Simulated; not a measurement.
**VO2: a relaxation**

The task: find the equilibrium cell of VO2, and whether it has a gap.

The COD entry's cell or inner coordinates are ideal or old and differ from later refinements, so a difference from it is no clean test against experiment.

Method: DFT PBEsol, scalar-relativistic, plane waves, PAW.

1 further run of the same task is left out (set aside as unsound or not needed).

**1. The structure to begin with**

It takes space group P4_2/mnm (No. 136, tetragonal). The conventional cell has a = 4.530 Å, b = 4.530 Å, c = 2.869 Å, α = 90.00°, β = 90.00°, γ = 90.00°. V (site symmetry mmm) is surrounded by 6 O at 1.90 to 1.95 Å. Around O (site symmetry m2m) lie 3 V at 1.90 to 1.95 Å.

Coordinates:

```cif
data_structure
_symmetry_space_group_name_H-M 'P4_2/mnm'
_symmetry_Int_Tables_number 136
_cell_length_a 4.5300
_cell_length_b 4.5300
_cell_length_c 2.8690
_cell_angle_alpha 90.000
_cell_angle_beta 90.000
_cell_angle_gamma 90.000
_cell_volume 58.87
loop_
_atom_site_label
_atom_site_type_symbol
_atom_site_symmetry_multiplicity
_atom_site_Wyckoff_symbol
_atom_site_fract_x
_atom_site_fract_y
_atom_site_fract_z
_atom_site_occupancy
V1 V 2 a 0.00000 0.00000 0.00000 1
O1 O 4 f 0.30500 0.30500 0.00000 1
```

The structure comes from the Crystallography Open Database.

**2. A first look at the start**

input.yaml reads:

```yaml
crystal:
  lattice:
    - [4.53, 0.0, 0.0]
    - [0.0, 4.53, 0.0]
    - [0.0, 0.0, 2.869]
  atoms:
    - { symbol: V, position: [0.0, 0.0, 0.0] }
    - { symbol: V, position: [0.5, 0.5, 0.5] }
    - { symbol: O, position: [0.305, 0.305, 0.0] }
    - { symbol: O, position: [0.195, 0.805, 0.5] }
    - { symbol: O, position: [0.695, 0.695, 0.0] }
    - { symbol: O, position: [0.805, 0.195, 0.5] }
basis:
  ecutwfc: 420
kpoints:
  mp_grid: { grid: [4, 4, 6] }
hamiltonian:
  xc: pbesol
scf:
  occupations: { method: gaussian, width: 0.1 }
output:
  forces: true
  stress: true
  eigenvalues: true
```

Started as:

```console
dft run input.yaml --threads 8 --pin off --max-ram 20480MiB --backend cpu --events-out ev --progress --plain --runs-dir out
```

Output, shortened:

```text
Warning: RAYON_NUM_THREADS=8 ignored (pool sized by the plan → 8); use --threads N
[...]
Pseudopotentials: kind: paw
Pseudopotential: V, paw, valence charge 13, recommended cutoff 420 eV (normal), V.paw
Pseudopotential: O, paw, valence charge 6, recommended cutoff 420 eV (normal), O.paw
Functional definition: PBEsol
[...]
Crystal: 6 atoms, lattice volume = 58.874 Å³
Basis set: ecut = 420 eV, 1153 PW (Γ), exchange–correlation on 64×64×40 points (8 copies of the dense FFT grid, shifted against one another)
Bands: 31, of which v1, the nominal top of the filled ones, is band 25 counted from 1 (24 counted from 0)
Symmetry: 16 space group operations
Space group: P42/mnm (ITA 136), of the structure as read, at distance tolerance 3.9e-5 Å
k-points: 24 of 96
[...]
SCF iter   1: F=—  HF=-8018.152099 eV  |F-HF|=—  |Δ(HF+E_count)|=         —  Δρ=2.36e-2  dr2=2.47e-1  ethr=1.77e-3  ⟨swp⟩=5.3  Hψ=2692  notcnv=0
[...]
SCF iter   6: F=-8018.097378 eV  HF=-8018.097378 eV  |F-HF|=8.66e-9  |Δ(HF+E_count)|=   1.39e-7  Δρ=8.32e-6  dr2=2.18e-8  ethr=2.00e-10  ⟨swp⟩=6.5  Hψ=2648  notcnv=0
[...]
SCF converged after 6 iterations
Free energy (F): -8018.097378 eV
[...]
E sigma→0 (E₀):  -8018.082146 eV
Entropy (-TS):   -0.030465 eV (-5.077 meV/atom)
Fermi energy:    11.217748 eV
[...]
--- Forces (eV/Å), atoms counted from 1 ---
  atom   1  V      0.00000000    -0.00000000     0.00000000
  atom   2  V      0.00000000     0.00000000     0.00000000
  atom   3  O     -0.33281512    -0.33281512     0.00000000
  atom   4  O      0.33281512    -0.33281512     0.00000000
  atom   5  O      0.33281512     0.33281512     0.00000000
  atom   6  O     -0.33281512     0.33281512     0.00000000
[...]
--- Stress (GPa, compression-positive) ---
       -2.618295       0.000000       0.000000
        0.000000      -2.618295       0.000000
        0.000000       0.000000     -12.655392
  P = ⅓ Tr σ = -5.9640 GPa (-59.640 kbar)
--- Band table (eV; the first three rows and the last of 24) ---
[...]
```

Run time: 0.59 s. Hardware: 8 threads of AMD EPYC 7R43 (Zen 3), shared host; peak memory 0.45 GiB.

The probe gives pressure -6.0 GPa, largest force 0.47 eV/Å, gap on this mesh none (metal). By this gap the next run takes a mesh of 8×8×12.

**3. The relaxation**

Edit input.yaml of step 2 so:

```diff
@@ -6,4 +6,4 @@
   atoms:
-    - { symbol: V, position: [0.0, 0.0, 0.0] }
-    - { symbol: V, position: [0.5, 0.5, 0.5] }
+    - { symbol: V, position: [0.0, 0.0, 0.0], spin: 0.9 }
+    - { symbol: V, position: [0.5, 0.5, 0.5], spin: 0.9 }
     - { symbol: O, position: [0.305, 0.305, 0.0] }
@@ -15,3 +15,3 @@
 kpoints:
-  mp_grid: { grid: [4, 4, 6] }
+  mp_grid: { grid: [8, 8, 12] }
 hamiltonian:
@@ -24 +24,9 @@
   eigenvalues: true
+  populations: true
+magnetization:
+  spin_polarized: true
+relax:
+  adjacent_minimum: "off"
+  f_tol: 0.005
+  max_steps: 80
+  cell: { stress_tol: 0.05 }
```

Started as:

```console
dft run input.yaml --threads 8 --pin off --max-ram 20480MiB --backend cpu --events-out ev --progress --plain --runs-dir out
```

Output:

```text
Warning: RAYON_NUM_THREADS=8 ignored (pool sized by the plan → 8); use --threads N
Engine: dft, x86_64-unknown-linux-gnu
Pseudopotentials: kind: paw
Pseudopotential: V, paw, valence charge 13, recommended cutoff 420 eV (normal), V.paw
Pseudopotential: O, paw, valence charge 6, recommended cutoff 420 eV (normal), O.paw
Functional definition: PBEsol
  exchange = pbesol_x
  correlation = pbesol_c
Crystal: 6 atoms, lattice volume = 58.874 Å³
Basis set: ecut = 420 eV, 1153 PW (Γ), exchange–correlation on 64×64×40 points (8 copies of the dense FFT grid, shifted against one another)
Bands: 32, of which v1, the nominal top of the filled ones, is band 25 counted from 1 (24 counted from 0)
Symmetry: 16 space group operations
Space group: P42/mnm (ITA 136), of the structure as read, at distance tolerance 3.9e-5 Å
Magnetic group: BNS 136.495 (UNI 1155), of the structure as read, at distance tolerance 3.9e-5 Å
k-points: 105 of 768
Non-local potential: V, projectors of the file, l = 0: 3, l = 1: 2, l = 2: 3, l = 3: 1
Non-local potential: O, projectors of the file, l = 0: 2, l = 1: 2, l = 2: 1
PAW form: soft (Blöchl's): semilocal exchange-correlation on the pseudo side does not see the compensation charge
PAW frozen core: V, regenerated for the run's functional, and the local potential with it (the file was generated under x = pbe(κ = 0.804, μ = 0.2195149727645171), c = pbe(β = 0.06672455060314922))
PAW frozen core: O, regenerated for the run's functional, and the local potential with it (the file was generated under x = pbe(κ = 0.804, μ = 0.2195149727645171), c = pbe(β = 0.06672455060314922))
PAW one-centre angular grid: V, 590 points (default); XC on 64 Gauss nodes
PAW one-centre angular grid: O, 110 points (default); XC on 64 Gauss nodes
Initial density: superposition of atomic densities (chi_scale 0.1, normalization cell, long waves kept (reshape's long-wave potential 0.00 eV rms))
Starting moments: Σ|m| = 1.8 μB on 2 of 6 sites
Initial wavefunctions: pseudopotential atomic-orbital guess
Functional: x = pbesol(κ = 0.804, μ = 0.12345679012345678), c = pbesol(β = 0.046)
iter 1 solved again at ethr=2.36e-3 eV; its pass at ethr=3.10e-3 eV (dr2=1.18e0 eV) is discarded
SCF iter   1: F=—  HF=-8018.717788 eV  |F-HF|=—  |Δ(HF+E_count)|=         —  Δρ=2.85e-2 (↑2.51e-2 ↓2.85e-2)  dr2=1.19e0  dr2_m=7.26e-2  M=1.822 μB ∫|m|=1.963 μB  β_m=0.30  ethr=2.36e-3  ⟨swp⟩=1.0  Hψ=31583  notcnv=0
Mixer restart at iter 1: flushing history
preconditioner: auto → Kerker (q_TF=auto, 2.655 Å⁻¹)  [metal: Δε(μ)=0.002 eV  Ē_g=9.861 eV  σ=0.100 eV  W_gap=0.01  n_scr=18 (ndim 8)  ℏωp=28.2 eV  f_vac=0.000  D(μ)=4.96/eV (n_scr^D=62)]
spin=Collinear: Kerker preconditioning applied to the charge; magnetization (m = ρ↑ − ρ↓) channel mixes plain (no charge-response kernel on spin).
SCF iter   2: F=—  HF=-8018.177355 eV  |F-HF|=—  |Δ(HF+E_count)|=   5.40e-1  Δρ=2.18e-2 (↑2.18e-2 ↓2.04e-2)  dr2=7.24e-1  dr2_m=5.12e-2  M=1.871 μB ∫|m|=2.035 μB  β_m=0.61  ethr=2.36e-3  ⟨swp⟩=2.0  Hψ=8021  notcnv=0
SCF iter   3: F=—  HF=-8018.296026 eV  |F-HF|=—  |Δ(HF+E_count)|=   1.19e-1  Δρ=8.55e-3 (↑8.53e-3 ↓8.55e-3)  dr2=1.86e-1  dr2_m=9.12e-3  M=1.976 μB ∫|m|=2.218 μB  β_m=0.70  ethr=1.45e-3  ⟨swp⟩=2.0  Hψ=10759  notcnv=0
SCF iter   4: F=—  HF=-8018.225003 eV  |F-HF|=—  |Δ(HF+E_count)|=         —  Δρ=4.46e-3 (↑3.30e-3 ↓4.46e-3)  dr2=2.63e-2  dr2_m=1.11e-3  M=2.000 μB ∫|m|=2.365 μB  β_m=0.70  ethr=3.72e-4  ⟨swp⟩=2.8  Hψ=13127  notcnv=0  defer=153
Mixer restart at iter 4: flushing history
SCF iter   5: F=—  HF=-8018.248857 eV  |F-HF|=—  |Δ(HF+E_count)|=   2.39e-2  Δρ=2.02e-3 (↑1.64e-3 ↓2.02e-3)  dr2=7.83e-3  dr2_m=2.83e-4  M=2.000 μB ∫|m|=2.379 μB  β_m=0.85  ethr=5.26e-5  ⟨swp⟩=2.2  Hψ=11171  notcnv=0  defer=215
SCF iter   6: F=—  HF=-8018.255557 eV  |F-HF|=—  |Δ(HF+E_count)|=   6.70e-3  Δρ=6.20e-4 (↑5.86e-4 ↓6.20e-4)  dr2=1.08e-3  dr2_m=3.65e-6  M=2.000 μB ∫|m|=2.391 μB  β_m=0.92  ethr=1.57e-5  ⟨swp⟩=2.4  Hψ=10313  notcnv=0  defer=215
SCF iter   7: F=—  HF=-8018.255754 eV  |F-HF|=—  |Δ(HF+E_count)|=   1.97e-4  Δρ=6.96e-4 (↑6.96e-4 ↓6.59e-4)  dr2=9.38e-4  dr2_m=2.58e-6  M=2.000 μB ∫|m|=2.396 μB  β_m=0.81  ethr=2.16e-6  ⟨swp⟩=2.1  Hψ=11447  notcnv=0  defer=215
SCF iter   8: F=—  HF=-8018.255949 eV  |F-HF|=—  |Δ(HF+E_count)|=   1.95e-4  Δρ=2.29e-4 (↑1.90e-4 ↓2.29e-4)  dr2=1.29e-4  dr2_m=5.18e-7  M=2.000 μB ∫|m|=2.395 μB  β_m=0.90  ethr=1.88e-6  ⟨swp⟩=2.2  Hψ=9318  notcnv=0  defer=215
SCF iter   9: F=—  HF=-8018.255969 eV  |F-HF|=—  |Δ(HF+E_count)|=   2.00e-5  Δρ=4.99e-5 (↑4.99e-5 ↓1.83e-5)  dr2=1.59e-6  dr2_m=3.03e-7  M=2.000 μB ∫|m|=2.394 μB  β_m=0.95  ethr=2.58e-7  ⟨swp⟩=2.2  Hψ=9769  notcnv=0  defer=215
SCF iter  10: F=—  HF=-8018.255935 eV  |F-HF|=—  |Δ(HF+E_count)|=   3.37e-5  Δρ=2.10e-5 (↑2.10e-5 ↓8.42e-6)  dr2=3.35e-7  dr2_m=4.41e-8  M=2.000 μB ∫|m|=2.393 μB  β_m=0.97  ethr=3.18e-9  ⟨swp⟩=2.4  Hψ=11356  notcnv=0  defer=215
SCF iter  11: F=—  HF=-8018.255935 eV  |F-HF|=—  |Δ(HF+E_count)|=   2.14e-8  Δρ=3.50e-6 (↑3.50e-6 ↓3.08e-6)  dr2=1.58e-8  dr2_m=6.57e-10  M=2.000 μB ∫|m|=2.393 μB  β_m=0.98  ethr=6.70e-10  ⟨swp⟩=2.0  Hψ=11268  notcnv=0  defer=215
SCF iter  12: F=-8018.255935 eV  HF=-8018.255935 eV  |F-HF|=4.55e-11  |Δ(HF+E_count)|=   1.74e-9  Δρ=6.29e-7 (↑6.29e-7 ↓5.48e-7)  dr2=7.33e-10  dr2_m=2.34e-11  M=2.000 μB ∫|m|=2.393 μB  ethr=3.15e-11  ⟨swp⟩=3.8  Hψ=21868  notcnv=0
SCF 1 converged in 12 iterations: F = -8018.255935 eV  dr2 = 7.33e-10
relax step   1: F+E_penalty+E_count = -8018.25593541 eV  Δ(F+E_penalty+E_count) = +0.000e0 eV  max|allowed force component| = 3.546e-1 eV/Å  Δτ_max = 0.0000 Å  P = -3.640 GPa  Ω = 58.874 Å³  (12 SCF iters, dr2 threshold 1.00e-7 eV, accepted)
[... from here on, the SCF cycles and remarks between the steps are left out ...]
relax step   2: F+E_penalty+E_count = -8018.31588617 eV  Δ(F+E_penalty+E_count) = -5.995e-2 eV  max|allowed force component| = 1.812e-1 eV/Å  Δτ_max = 0.0211 Å  P = -1.655 GPa  Ω = 58.289 Å³  energy of the carried Pulay correction = +3.314e-3 eV  (8 SCF iters, dr2 threshold 6.00e-7 eV, accepted)
relax step   3: F+E_penalty+E_count = -8018.33087080 eV  Δ(F+E_penalty+E_count) = -1.498e-2 eV  max|allowed force component| = 6.179e-2 eV/Å  Δτ_max = 0.0135 Å  P = +0.622 GPa  Ω = 57.624 Å³  energy of the carried Pulay correction = +7.115e-3 eV  (8 SCF iters, dr2 threshold 6.00e-7 eV, accepted)
relax step   4: F+E_penalty+E_count = -8018.33101869 eV  Δ(F+E_penalty+E_count) = -1.479e-4 eV  max|allowed force component| = 2.130e-2 eV/Å  Δτ_max = 0.0054 Å  P = -0.337 GPa  Ω = 57.752 Å³  energy of the carried Pulay correction = +6.381e-3 eV  (7 SCF iters, dr2 threshold 6.00e-7 eV, accepted)
relax step   5: F+E_penalty+E_count = -8018.33147660 eV  Δ(F+E_penalty+E_count) = -4.579e-4 eV  max|allowed force component| = 1.836e-5 eV/Å  Δτ_max = 0.0014 Å  P = -0.000 GPa  Ω = 57.697 Å³  energy of the carried Pulay correction = +6.696e-3 eV  (7 SCF iters, dr2 threshold 3.76e-7 eV, accepted)
relax step   6: F+E_penalty+E_count = -8018.32628545 eV  Δ(F+E_penalty+E_count) = +5.191e-3 eV  max|allowed force component| = 3.964e-6 eV/Å  Δτ_max = 0.0000 Å  P = -0.167 GPa  Ω = 57.697 Å³  stress off target by 3.33e-1 GPa  SCF on the basis re-selected at this cell (its energy is not comparable with the rows above)  (9 SCF iters)
relax step   7: F+E_penalty+E_count = -8018.32652942 eV  Δ(F+E_penalty+E_count) = -2.440e-4 eV  max|allowed force component| = 2.449e-4 eV/Å  Δτ_max = 0.0003 Å  P = -0.006 GPa  Ω = 57.662 Å³  energy of the carried Pulay correction = +1.996e-4 eV  (6 SCF iters, dr2 threshold 2.77e-7 eV, accepted)
relax step   8: F+E_penalty+E_count = -8018.32628338 eV  Δ(F+E_penalty+E_count) = +2.460e-4 eV  max|allowed force component| = 2.301e-4 eV/Å  Δτ_max = 0.0000 Å  P = -0.009 GPa  Ω = 57.662 Å³  stress off target by 1.85e-2 GPa  SCF on the basis re-selected at this cell (its energy is not comparable with the rows above)  (6 SCF iters)
basis re-selected at this cell: Δ(F+E_penalty+E_count) = +2.460e-4 eV, ΔP = -0.003 GPa vs the last step (what re-selecting the basis moved, of the pressure what is left beyond the Pulay correction that the steps carried, after the strain that the cell walked since its last selection, with what the two solves' SCF thresholds leave and, on support functions, any second-order correction that the steps lacked; it is no measure of the basis error at this ecutwfc). This SCF's stress stands 1.85e-2 GPa from its target on what of the cell is left free (relax.cell.stress_tol is 5.00e-2 GPa) and its largest allowed force component is 2.30e-4 eV/Å (relax.f_tol is 5.00e-3 eV/Å): within both
SCF converged after 6 iterations
Magnetization: 1.9762 μB (25.9881 up, 24.0119 down)
Absolute magnetization: 2.3142 μB (∫|ρ↑−ρ↓|, with the PAW one-centre terms)
Spin contamination: 0.0313 ħ² per cell (⟨S²⟩ above its minimum at these occupations)
Per-site moments (μB) at R_I (Å): [(0.7944465978924716, 0.785592041586293), (0.7944465978924709, 0.7855920415862928), (-0.03593610804882771, 0.7855920415862928), (-0.03593610804882767, 0.785592041586293), (-0.03593610804882775, 0.7855920415862928), (-0.0359361080488276, 0.785592041586293)]
Free energy (F): -8018.326283 eV
Harris-Foulkes:  -8018.326283 eV  (|F-HF|=1.82e-12)
Internal energy: -8018.311255 eV  (E = F + TS)
E sigma→0 (E₀):  -8018.318769 eV
Entropy (-TS):   -0.015029 eV (-2.505 meV/atom)
Fermi energy:    11.358209 eV
--- Per-component energies (eV) ---
  E_band       = -430.698381
  E_kinetic    = 1369.790406
  E_local      = -3520.423846  (includes V_loc(G=0)·N_el)
  E_nonlocal   = 96.445516
  E_hartree    = 1426.896264
  E_xc         = -549.906071
  E_vxc        = -703.163403  (∫ρ·V_xc dr)
  E_paw        = -2776.182878  (= ΣΔE_a)
  E_vpaw       = -527.149810  (= ΣTr[D̂ρ^β])
  E_aug_tail   = 0.010326  (compensation charges beyond the density's cutoff)
  E_ewald      = -4065.381482
  E_core_change = 0.440510  (= ΣΔE_core)
  E_smearing   = -0.015029  (= −TS)
  E_closure    = -0.000000  (closes the sum)
  Σ components = -8018.326283   (vs F -8018.326283, Δ=0.00e0)
--- Forces (eV/Å), atoms counted from 1 ---
  atom   1  V      0.00000000    -0.00000000     0.00000000
  atom   2  V      0.00000000    -0.00000000     0.00000000
  atom   3  O     -0.00023014    -0.00023014     0.00000000
  atom   4  O      0.00023014    -0.00023014     0.00000000
  atom   5  O      0.00023014     0.00023014     0.00000000
  atom   6  O     -0.00023014     0.00023014     0.00000000
  max |Σ_I F_I| component: 1.73e-18 eV/Å
--- Stress (GPa, compression-positive) ---
       -0.003781       0.000000       0.000000
        0.000000      -0.003781       0.000000
        0.000000       0.000000      -0.018507
  P = ⅓ Tr σ = -0.0087 GPa (-0.087 kbar)
--- Band table (eV; the first three rows and the last of 210) ---
  k-point 0 ↑: bands = ["-54.4553", "-54.4447", "-28.4211", "-28.4211", "-28.3214", "-28.3214", "-28.3159", "-28.2936", "-8.8739", "-7.3471", "-6.8038", "-6.8038", "3.2727", "3.8749", "4.1941", "5.7815", "5.7815", "6.7207", "6.7207", "7.8066", "9.2109", "9.2983", "9.2983", "9.7375", "10.2684", "10.4651", "11.0418", "11.0418", "11.0833", "13.2712", "13.3671", "15.5103"]
[... 3 lines left out ...]
--- Relaxed structure (6 steps of the walk, 6 accepted, 2 SCFs on fresh bases) ---
  F+E_penalty+E_count = -8018.32628338 eV   max|allowed force component| = 2.301e-4 eV/Å   (the final SCF, on the basis selected at the relaxed cell)
  cell:  # Å, volume = 57.6617 Å³
    - [4.5361020692611, 1.0512459063490605e-35, 0.0]
    - [-7.744178176771412e-34, 4.5361020692611, 0.0]
    - [0.0, 0.0, 2.80234569597577]
  atoms:
    - { symbol: V, position: [2.5329962455051325e-19, 4.786764558434885e-20, 0.0] }
    - { symbol: V, position: [0.5, 0.5, 0.5] }
    - { symbol: O, position: [0.2989332883409711, 0.2989332883409711, 0.0] }
    - { symbol: O, position: [0.2010667116590289, 0.798933288340971, 0.5] }
    - { symbol: O, position: [0.7010667116590289, 0.7010667116590289, 0.0] }
    - { symbol: O, position: [0.798933288340971, 0.2010667116590289, 0.5] }
--- Löwdin populations: 6 sites ---
  site symbol       q [e]    m [muB]
     0      V     11.6809     1.0743
     1      V     11.6809     1.0743
     2      O      6.6174    -0.0472
     3      O      6.6174    -0.0472
     4      O      6.6174    -0.0472
     5      O      6.6174    -0.0472
  spilling = 0.003373 (of n_electrons = 50.000000)
```

Wall time 23 s (8 threads of AMD EPYC 7R43 (Zen 3), shared host); peak memory 0.69 GiB.

Relaxation path:

```
step  energy from step 1 (eV/cell)  largest force component (eV/Å)  pressure (GPa)  volume (Å³)
   1                        0.0000                          0.3546           -3.64        58.87
   2                       -0.0600                          0.1812           -1.66        58.29
   3                       -0.0749                          0.0618            0.62        57.62
   4                       -0.0751                          0.0213           -0.34        57.75
   5                       -0.0755                          0.0000            0.00        57.70
   6                       -0.0703                          0.0000           -0.17        57.70
   7                       -0.0706                          0.0002           -0.01        57.66
   8                       -0.0703                          0.0002           -0.01        57.66
```

Step 1 is the start. Steps 6, 8 each repeat the geometry before them on a plane-wave basis chosen anew, so the energy can jump there without any move.

|  | before | after | change |
| --- | --- | --- | --- |
| a (Å) | 4.530 | 4.536 | +0.1 % |
| b (Å) | 4.530 | 4.536 | +0.1 % |
| c (Å) | 2.869 | 2.802 | -2.3 % |
| volume (Å³/atom) | 9.81 | 9.61 | -2.1 % |
| shortest distance (Å) | 1.902 | 1.904 | +0.1 % |
| space group (0.01 Å) | P4_2/mnm | P4_2/mnm | same |

Forces and stress were held to the start's 16 operations: a distortion of lower symmetry was not tested.

Per atom:

```
atom  moment in the atom's sphere (μB)  Löwdin electrons
  V1                              0.79             11.68
  V2                              0.79             11.68
  O3                             -0.04              6.62
  O4                             -0.04              6.62
  O5                             -0.04              6.62
  O6                             -0.04              6.62
```

The Löwdin counts miss 0.17 of the 50 electrons, which the atomic orbitals do not span, so they are no charges.

(Part 1 of 2 ends here.)
